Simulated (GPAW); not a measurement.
# HgSe (F-43m) in GPAW: settings compared

Aim: see how the results for HgSe move with the level of theory and the settings. Levels: PBE, PBEsol+D3(BJ), PBEsol+D4. Tasks: single point, relaxation of cell and atoms.

All numbers are computed with GPAW 26.7.0; they aren't measurements. Logs are shortened: lines on timing, memory, paths and dates and some standing lists are left out, and cuts for length are marked. The log counts tension as positive stress, the text compression.

## Step 1: The structure

The structure is cubic, space group F-43m (No. 216). Conventional cell: a = 6.078 Å, b = 6.078 Å, c = 6.078 Å, α = 90.00°, β = 90.00°, γ = 90.00°. Hg (site symmetry -43m) is surrounded by 4 Se at 2.63 Å. Around Se (site symmetry -43m) lie 4 Hg at 2.63 Å.

## Step 2: Single point, PBE

run.py

```python
import spglib
from ase import Atoms
from ase.dft.bandgap import bandgap
from ase.io import read, write
from ase.units import GPa
from gpaw import GPAW, PW

atoms = read('HgSe.cif')
cell, positions, numbers = spglib.find_primitive(
    (atoms.cell[:], atoms.get_scaled_positions(), atoms.numbers), symprec=1e-4)
atoms = Atoms(numbers, cell=cell, scaled_positions=positions, pbc=True)

calc = GPAW(mode=PW(340),
            xc='PBE',
            kpts={'size': (6, 6, 6), 'gamma': True},
            occupations={'name': 'fermi-dirac', 'width': 0.05},
            nbands=18,
            convergence={'density': 1e-05, 'energy': 1e-05},
            maxiter=100,
            txt='gpaw.txt')
atoms.calc = calc
energy = atoms.get_potential_energy()
forces = atoms.get_forces()
stress = atoms.get_stress()
calc.write('gs.gpw')
write('result.traj', atoms)
print(f'Energy: {energy:.6f} eV')
print('Forces (eV/A):')
print(forces.round(4))
print('Stress (GPa):', (stress / GPa).round(3))
print('Fermi level:', round(calc.get_fermi_level(), 4), 'eV')
print(f'Gap: {bandgap(calc)[0]:.4f} eV, direct: {bandgap(calc, direct=True)[0]:.4f} eV')
```

HgSe.cif

```cif
data_HgSe
_cell_length_a 6.07800000
_cell_length_b 6.07800000
_cell_length_c 6.07800000
_cell_angle_alpha 90.00000000
_cell_angle_beta 90.00000000
_cell_angle_gamma 90.00000000
_space_group_name_H-M_alt 'F-43m'
_space_group_name_Hall 'F -4 2 3'
_space_group_IT_number 216
loop_
_space_group_symop_operation_xyz
'x,y,z'
'y,-x,-z'
'-x,-y,z'
'-y,x,-z'
'x,-y,-z'
'y,x,z'
'-x,y,-z'
'-y,-x,z'
'z,x,y'
'-z,y,-x'
'z,-x,-y'
'-z,-y,x'
'-z,x,-y'
'z,y,x'
'-z,-x,y'
'z,-y,-x'
'y,z,x'
'-x,-z,y'
'-y,z,-x'
'x,-z,-y'
'-y,-z,x'
'x,z,y'
'y,-z,-x'
'-x,z,-y'
'x,y+1/2,z+1/2'
'y,-x+1/2,-z+1/2'
'-x,-y+1/2,z+1/2'
'-y,x+1/2,-z+1/2'
'x,-y+1/2,-z+1/2'
'y,x+1/2,z+1/2'
'-x,y+1/2,-z+1/2'
'-y,-x+1/2,z+1/2'
'z,x+1/2,y+1/2'
'-z,y+1/2,-x+1/2'
'z,-x+1/2,-y+1/2'
'-z,-y+1/2,x+1/2'
'-z,x+1/2,-y+1/2'
'z,y+1/2,x+1/2'
'-z,-x+1/2,y+1/2'
'z,-y+1/2,-x+1/2'
'y,z+1/2,x+1/2'
'-x,-z+1/2,y+1/2'
'-y,z+1/2,-x+1/2'
'x,-z+1/2,-y+1/2'
'-y,-z+1/2,x+1/2'
'x,z+1/2,y+1/2'
'y,-z+1/2,-x+1/2'
'-x,z+1/2,-y+1/2'
'x+1/2,y,z+1/2'
'y+1/2,-x,-z+1/2'
'-x+1/2,-y,z+1/2'
'-y+1/2,x,-z+1/2'
'x+1/2,-y,-z+1/2'
'y+1/2,x,z+1/2'
'-x+1/2,y,-z+1/2'
'-y+1/2,-x,z+1/2'
'z+1/2,x,y+1/2'
'-z+1/2,y,-x+1/2'
'z+1/2,-x,-y+1/2'
'-z+1/2,-y,x+1/2'
'-z+1/2,x,-y+1/2'
'z+1/2,y,x+1/2'
'-z+1/2,-x,y+1/2'
'z+1/2,-y,-x+1/2'
'y+1/2,z,x+1/2'
'-x+1/2,-z,y+1/2'
'-y+1/2,z,-x+1/2'
'x+1/2,-z,-y+1/2'
'-y+1/2,-z,x+1/2'
'x+1/2,z,y+1/2'
'y+1/2,-z,-x+1/2'
'-x+1/2,z,-y+1/2'
'x+1/2,y+1/2,z'
'y+1/2,-x+1/2,-z'
'-x+1/2,-y+1/2,z'
'-y+1/2,x+1/2,-z'
'x+1/2,-y+1/2,-z'
'y+1/2,x+1/2,z'
'-x+1/2,y+1/2,-z'
'-y+1/2,-x+1/2,z'
'z+1/2,x+1/2,y'
'-z+1/2,y+1/2,-x'
'z+1/2,-x+1/2,-y'
'-z+1/2,-y+1/2,x'
'-z+1/2,x+1/2,-y'
'z+1/2,y+1/2,x'
'-z+1/2,-x+1/2,y'
'z+1/2,-y+1/2,-x'
'y+1/2,z+1/2,x'
'-x+1/2,-z+1/2,y'
'-y+1/2,z+1/2,-x'
'x+1/2,-z+1/2,-y'
'-y+1/2,-z+1/2,x'
'x+1/2,z+1/2,y'
'y+1/2,-z+1/2,-x'
'-x+1/2,z+1/2,-y'
loop_
_atom_site_label
_atom_site_type_symbol
_atom_site_symmetry_multiplicity
_atom_site_Wyckoff_symbol
_atom_site_fract_x
_atom_site_fract_y
_atom_site_fract_z
_atom_site_occupancy
Hg1 Hg 4 a 0.0000000000 0.0000000000 0.0000000000 1
Se1 Se 4 c 0.2500000000 0.2500000000 0.2500000000 1
```

Potentials or basis: GPAW PAW data sets (gpaw-data 1.2.1), pw.

Run with:

```
$ OMP_NUM_THREADS=1 python run.py
```

gpaw.txt:

```text
__  _  _
 | _ |_)|_||  |
 |__||  | ||/\| - 26.7.0

Input parameters:
  mode=PW(ecut=340.0),
  convergence={'density': 1e-05, 'energy': 1e-05},
  kpts=MonkhorstPack(size=(6, 6, 6), gamma=True),
  maxiter=100,
  nbands=18,
  occupations=Occupations(name='fermi-dirac', width=0.05),
  xc=XC(name='PBE')

Diagonalizing LCAO Hamiltonian
Converting LCAO to pw mode

            Se

       Hg

Atoms  # Å, Bohr magnetons
|   | symbol |        x |        y |        z |    initial magnetic moments |
|---|--------|----------|----------|----------|-----------------------------|
| 0 |     Hg | 0.000000 | 0.000000 | 0.000000 | ( 0.0000,  0.0000,  0.0000) |
| 1 |     Se | 1.519500 | 1.519500 | 1.519500 | ( 0.0000,  0.0000,  0.0000) |

Unit cell  # Å
| periodic |        x |        y |        z |  lengths |    angles |
|----------|----------|----------|----------|----------|-----------|
|      yes | 0.000000 | 3.039000 | 3.039000 | 4.297795 | 60.000000 |
|      yes | 3.039000 | 0.000000 | 3.039000 | 4.297795 | 60.000000 |
|      yes | 3.039000 | 3.039000 | 0.000000 | 4.297795 | 60.000000 |

Number of symmetries: 24
Symmetry operations  # r_c * U_cc + t_c -> r_c
|    | kind |            matrix            |
|----|------|------------------------------|
|  0 |  E   |  1, 0, 0,  0, 1, 0,  0, 0, 1 |
|  1 |  σ   |  1, 0, 0,  0, 0, 1,  0, 1, 0 |
|  2 |  σ   |  1, 0,-1,  0, 1,-1,  0, 0,-1 |
|  3 |  C3  |  1, 0,-1,  0, 0,-1,  0, 1,-1 |
|  4 |  C3  |  1,-1, 0,  0,-1, 1,  0,-1, 0 |
|  5 |  σ   |  1,-1, 0,  0,-1, 0,  0,-1, 1 |
|  6 |  σ   |  0, 1, 0,  1, 0, 0,  0, 0, 1 |
|  7 |  C3  |  0, 1, 0,  0, 0, 1,  1, 0, 0 |
|  8 |  C2  |  0, 1,-1,  1, 0,-1,  0, 0,-1 |
|  9 |  S4  |  0, 1,-1,  0, 0,-1,  1, 0,-1 |
| 10 |  C3  |  0, 0, 1,  1, 0, 0,  0, 1, 0 |
| 11 |  σ   |  0, 0, 1,  0, 1, 0,  1, 0, 0 |
| 12 |  S4  |  0, 0,-1,  1, 0,-1,  0, 1,-1 |
| 13 |  C3  |  0, 0,-1,  0, 1,-1,  1, 0,-1 |
| 14 |  S4  |  0,-1, 1,  1,-1, 0,  0,-1, 0 |
| 15 |  C2  |  0,-1, 1,  0,-1, 0,  1,-1, 0 |
| 16 |  C3  |  0,-1, 0,  1,-1, 0,  0,-1, 1 |
| 17 |  S4  |  0,-1, 0,  0,-1, 1,  1,-1, 0 |
| 18 |  S4  | -1, 1, 0, -1, 0, 1, -1, 0, 0 |
| 19 |  C3  | -1, 1, 0, -1, 0, 0, -1, 0, 1 |
| 20 |  C3  | -1, 0, 1, -1, 1, 0, -1, 0, 0 |
| 21 |  S4  | -1, 0, 1, -1, 0, 0, -1, 1, 0 |
| 22 |  σ   | -1, 0, 0, -1, 1, 0, -1, 0, 1 |
| 23 |  C2  | -1, 0, 0, -1, 0, 1, -1, 1, 0 |

BZ-sampling:
  Number of BZ points: 216
  Number of IBZ points: 16

  Monkhorst-Pack size: [6, 6, 6]
  Monkhorst-Pack shift: [0.08333333333333333, 0.08333333333333333, 0.08333333333333333]

K-points  # in reciprocal-cell coordinates
|     |                                coordinates |     weight |
|-----|--------------------------------------------|------------|
|   0 | (  0.00000000,   0.00000000,   0.00000000) | 0.00462963 |
|   1 | (  0.16666667,   0.16666667,   0.00000000) | 0.02777778 |
|   2 | (  0.16666667,   0.16666667,   0.16666667) | 0.03703704 |
|   3 | (  0.33333333,   0.16666667,   0.16666667) | 0.05555556 |
|   4 | (  0.33333333,   0.33333333,  -0.33333333) | 0.05555556 |
|   5 | (  0.33333333,   0.33333333,   0.00000000) | 0.02777778 |
|   6 | (  0.33333333,   0.33333333,   0.16666667) | 0.11111111 |
|   7 | (  0.33333333,   0.33333333,   0.33333333) | 0.03703704 |
|   8 | (  0.50000000,   0.33333333,  -0.33333333) | 0.11111111 |
|   9 | (  0.50000000,   0.33333333,  -0.16666667) | 0.05555556 |
| ... |                                            |            |
|  15 | (  0.50000000,   0.50000000,   0.50000000) | 0.01851852 |

Plane wave coefficients: 821
Cutoff: 340.0 eV

Spin-components: 1 (collinear spins)
Bands:           18
Projectors:      11
Spin-degeneracy: 2
Datatype:        complex128

Parallelization:
  kpt:    1
  domain: 1
  band:   1

Density:
  Valence electrons: 24.0
  Components: 1
  Grid points: [20 20 20]
  Charge: 0.0  # |e|

Potential:
  Grid points: [20 20 20]

species:
  Hg:
    name:    Mercury
    Z:       80.0
    valence: 18
    core:    62
    charge:  0.0  # [|e|]
    compensation charges:
      type: gauss
      rc: 0.41  # [Å]
      lmax: 2
    cutoffs:
      filter: 2.17  # [Å]
      core: 2.06  # [Å]
    projectors
    | kind |    occ | energy [eV] | rcut [Å] |
    |------|--------|-------------|----------|
    |   6s |  2.000 |      -6.783 |    1.307 |
    |   5p |  6.000 |     -66.572 |    1.291 |
    |   6p |  0.000 |      -1.056 |    1.291 |
    |   5d | 10.000 |      -9.891 |    1.302 |
    |    s |        |      20.429 |    1.307 |
    |    d |        |      17.320 |    1.302 |

    Using partial waves for Hg as LCAO basis

  Se:
    name:    Selenium
    Z:       34.0
    valence: 6
    core:    28
    charge:  0.0  # [|e|]
    compensation charges:
      type: gauss
      rc: 0.27  # [Å]
      lmax: 2
    cutoffs:
      filter: 1.77  # [Å]
      core: 2.67  # [Å]
    projectors
    | kind |    occ | energy [eV] | rcut [Å] |
    |------|--------|-------------|----------|
    |   4s |  2.000 |     -17.277 |    0.847 |
    |   4p |  4.000 |      -6.512 |    1.005 |
    |    s |        |       9.935 |    0.847 |
    |    p |        |      20.699 |    1.005 |
    |    d |        |       0.000 |    0.847 |

    Using partial waves for Se as LCAO basis

Reference energy: -599259.310858  # eV

eigensolver:
  PPCG
  Converge bands: occupied
  niter=2

density mixing:
  MSR1-Mixer
  Pratt-step length: 0.05
  Maximum mixing coefficient: 0.75
  Old densities: 10
  SVD Regularization: 0.005
  Good broyden scale: 1.0
  Trust region scale: 1.0
  Backstep threshold: 4.0
  History deletion threshold: 6.0
  Fourier metric: weight=20.0, sigma=0.015

occupation numbers:
  Fermi-Dirac:
    width: 0.0500  # eV

poisson solver:
  ecut: 2720.0  # eV

xc functional:
  name: PBE with 2 nearest neighbor stencil

convergence criteria:
- Maximum integral of absolute [dens]ity change: 1e-05 electrons / valence electron
- Maximum [total energy] change in last 3 cyles: 1e-05 eV / valence electron
- Maximum integral of absolute [eigenst]ate change: 4e-08 eV^2 / valence electron
maximum number of iterations: 100

SCF iterations
|iter     | |      energy | eigst |  dens |
|---------|-|-------------|-------|-------|
|iter:   1| |   -4.752337 | -0.26 |       |
|iter:   2| |   -4.687209 | -2.37 | -1.37 |
|iter:   3| |   -4.504173 | -1.91 | -1.41 |
|iter:   4| |   -4.513065 | -2.81 | -1.90 |
|iter:   5| |   -4.517083 | -3.33 | -2.27 |
|iter:   6| |   -4.517349 | -4.72 | -3.19 |
|iter:   7| |   -4.517399 | -5.20 | -3.71 |
|iter:   8| |   -4.517400c| -6.94 | -4.36 |
|iter:   9| |   -4.517400c| -7.68c| -5.00c|

Converged in 9 steps
Energy contributions relative to reference atoms: (reference = -599259.310858)

Energy contributions:
  Kinetic:          23.138304
  Coulomb:         -18.283796
  Zero:             -1.743309
  External:          0.000000
  Xc:               -7.628102
  Entropy:          -0.000994
  Spinorbit:         0.000000
  ----------------------------
  Free energy:      -4.517897
  Extrapolated:     -4.517400

dipole moment: (-24.445118, -24.445118, -24.445118)  # |e|*Ang

Fermi level: 4.508
Eigenvalues  # (at kpt = [0.000, 0.000, 0.000])
| band index |      eig [eV] | occ [0-2] |
|------------|---------------|-----------|
|          0 |       -58.646 |     2.000 |
|        ... |               |           |
|          5 |        -2.798 |     2.000 |
|          6 |        -2.798 |     2.000 |
|          7 |        -2.078 |     2.000 |
|          8 |        -2.078 |     2.000 |
|          9 |         3.641 |     2.000 |
|         10 |         4.471 |     1.358 |
|         11 |         4.471 |     1.358 |
|         12 |         4.471 |     1.358 |
|         13 |         9.985 |     0.000 |
|         14 |         9.985 |     0.000 |
|         15 |         9.985 |     0.000 |
|         16 |        13.088 |     0.000 |
|         17 |        15.814 |     0.000 |

No gap
No difference between direct/indirect transitions

Forces  # eV/Ang
|        x |        y |        z |
|----------|----------|----------|
| -0.00000 | -0.00000 | -0.00000 |  # Hg   0
|  0.00000 | -0.00000 |  0.00000 |  # Se   1

Stress tensor  # eV/Ang^3
|         x |         y |         z |
|-----------|-----------|-----------|
| -0.005496 | -0.000000 | -0.000000 |
| -0.000000 | -0.005496 |  0.000000 |
| -0.000000 |  0.000000 | -0.005496 |

# Writing to gs.gpw (mode='')
```

Run time: 15 s. Hardware: 1 thread of Intel Xeon at 2.50GHz (Skylake/Cascade Lake), shared host; peak memory 0.14 GiB.

These settings aren't checked as converged: the numbers below hold their error.

Results:

```
Free energy            : -4.5179 eV
Pressure               : 0.9 GPa
Band gap on the k mesh : none (metal or under the smearing width)
```

Caveat: the cutoff is short for stress and forces, so pressures can be off by a GPa or more.

## Step 3: Single point, PBE

run.py, as its differences from that of step 2:

```diff
@@ -1,3 +1 @@
-import spglib
-from ase import Atoms
 from ase.dft.bandgap import bandgap
@@ -7,8 +5,5 @@
 
-atoms = read('HgSe.cif')
-cell, positions, numbers = spglib.find_primitive(
-    (atoms.cell[:], atoms.get_scaled_positions(), atoms.numbers), symprec=1e-4)
-atoms = Atoms(numbers, cell=cell, scaled_positions=positions, pbc=True)
+atoms = read('POSCAR')
 
-calc = GPAW(mode=PW(340),
+calc = GPAW(mode=PW(500),
             xc='PBE',
@@ -18,3 +13,3 @@
             convergence={'density': 1e-05, 'energy': 1e-05},
-            maxiter=100,
+            maxiter=50,
             txt='gpaw.txt')
```

POSCAR

```
HgSe
1.0
    0.0000000000      3.0390000000      3.0390000000
    3.0390000000      0.0000000000      3.0390000000
    3.0390000000      3.0390000000      0.0000000000
Hg Se
1 1
Direct
    0.0000000000      0.0000000000      0.0000000000
    0.7500000000      0.7500000000      0.7500000000
```

Potentials or basis: GPAW PAW data sets (gpaw-data 1.2.1), pw.

Run with:

```
$ OMP_NUM_THREADS=1 python run.py
```

gpaw.txt:

```text
__  _  _
 | _ |_)|_||  |
 |__||  | ||/\| - 26.7.0

Input parameters:
  mode=PW(ecut=500.0),
  convergence={'density': 1e-05, 'energy': 1e-05},
  kpts=MonkhorstPack(size=(6, 6, 6), gamma=True),
  maxiter=50,
  nbands=18,
  occupations=Occupations(name='fermi-dirac', width=0.05),
  xc=XC(name='PBE')

Diagonalizing LCAO Hamiltonian
Converting LCAO to pw mode

                     Se

       Hg

Atoms  # Å, Bohr magnetons
|   | symbol |        x |        y |        z |    initial magnetic moments |
|---|--------|----------|----------|----------|-----------------------------|
| 0 |     Hg | 0.000000 | 0.000000 | 0.000000 | ( 0.0000,  0.0000,  0.0000) |
| 1 |     Se | 4.558500 | 4.558500 | 4.558500 | ( 0.0000,  0.0000,  0.0000) |

Unit cell  # Å
| periodic |        x |        y |        z |  lengths |    angles |
|----------|----------|----------|----------|----------|-----------|
|      yes | 0.000000 | 3.039000 | 3.039000 | 4.297795 | 60.000000 |
|      yes | 3.039000 | 0.000000 | 3.039000 | 4.297795 | 60.000000 |
|      yes | 3.039000 | 3.039000 | 0.000000 | 4.297795 | 60.000000 |

Number of symmetries: 24
Symmetry operations  # r_c * U_cc + t_c -> r_c
|    | kind |            matrix            |
|----|------|------------------------------|
|  0 |  E   |  1, 0, 0,  0, 1, 0,  0, 0, 1 |
|  1 |  σ   |  1, 0, 0,  0, 0, 1,  0, 1, 0 |
|  2 |  σ   |  1, 0,-1,  0, 1,-1,  0, 0,-1 |
|  3 |  C3  |  1, 0,-1,  0, 0,-1,  0, 1,-1 |
|  4 |  C3  |  1,-1, 0,  0,-1, 1,  0,-1, 0 |
|  5 |  σ   |  1,-1, 0,  0,-1, 0,  0,-1, 1 |
|  6 |  σ   |  0, 1, 0,  1, 0, 0,  0, 0, 1 |
|  7 |  C3  |  0, 1, 0,  0, 0, 1,  1, 0, 0 |
[... 149 lines left out ...]
|iter     | |      energy | eigst |  dens |
|---------|-|-------------|-------|-------|
|iter:   1| |   -4.998745 | -0.20 |       |
|iter:   2| |   -4.939176 | -2.22 | -1.36 |
|iter:   3| |   -4.784131 | -1.79 | -1.41 |
|iter:   4| |   -4.798409 | -2.63 | -1.90 |
|iter:   5| |   -4.803558 | -3.16 | -2.29 |
|iter:   6| |   -4.803873 | -4.58 | -3.22 |
|iter:   7| |   -4.803930 | -5.07 | -3.69 |
|iter:   8| |   -4.803931c| -6.69 | -4.32 |
|iter:   9| |   -4.803931c| -7.51c| -4.98 |
|iter:  10| |   -4.803931c| -7.96c| -5.54c|

Converged in 10 steps
Energy contributions relative to reference atoms: (reference = -599259.310858)

Energy contributions:
  Kinetic:          34.634329
  Coulomb:         -28.892031
  Zero:             -2.214614
  External:          0.000000
  Xc:               -8.331119
  Entropy:          -0.000993
  Spinorbit:         0.000000
  ----------------------------
  Free energy:      -4.804428
  Extrapolated:     -4.803931

dipole moment: (-17.489692, -17.489692, -17.489692)  # |e|*Ang

Fermi level: 4.510
Eigenvalues  # (at kpt = [0.000, 0.000, 0.000])
| band index |      eig [eV] | occ [0-2] |
|------------|---------------|-----------|
|          0 |       -58.588 |     2.000 |
|        ... |               |           |
|          5 |        -2.811 |     2.000 |
|          6 |        -2.811 |     2.000 |
|          7 |        -2.093 |     2.000 |
|          8 |        -2.093 |     2.000 |
|          9 |         3.654 |     2.000 |
|         10 |         4.472 |     1.358 |
|         11 |         4.472 |     1.358 |
|         12 |         4.472 |     1.358 |
|         13 |         9.982 |     0.000 |
|         14 |         9.982 |     0.000 |
|         15 |         9.982 |     0.000 |
|         16 |        13.113 |     0.000 |
|         17 |        15.810 |     0.000 |

No gap
No difference between direct/indirect transitions

Forces  # eV/Ang
|        x |        y |        z |
|----------|----------|----------|
|  0.00000 |  0.00000 |  0.00000 |  # Hg   0
| -0.00000 | -0.00000 | -0.00000 |  # Se   1

Stress tensor  # eV/Ang^3
|         x |         y |         z |
|-----------|-----------|-----------|
| -0.031423 | -0.000000 |  0.000000 |
| -0.000000 | -0.031423 |  0.000000 |
|  0.000000 |  0.000000 | -0.031423 |

# Writing to gs.gpw (mode='')
```

stdout:

```text
Energy: -4.803931 eV
Forces (eV/A):
[[ 0.  0.  0.]
 [-0. -0. -0.]]
Stress (GPa): [-5.035 -5.035 -5.035  0.     0.    -0.   ]
Fermi level: 4.5098 eV
Gap: 0.0000 eV, direct: 0.0000 eV
```

Wall time 27 s (1 thread of Intel Xeon at 2.50GHz (Skylake/Cascade Lake), shared host); peak memory 0.15 GiB.

Results:

```yaml
Free_energy: -4.8044 eV
Pressure: 5.0 GPa
Band_gap_on_the_k_mesh: none (metal or under the smearing width)
```

Caveat: the cutoff is short for stress and forces, so pressures can be off by a GPa or more. The run has no spin-orbit coupling, so splittings on Hg are missing.

(Part 1 of 2 ends here.)
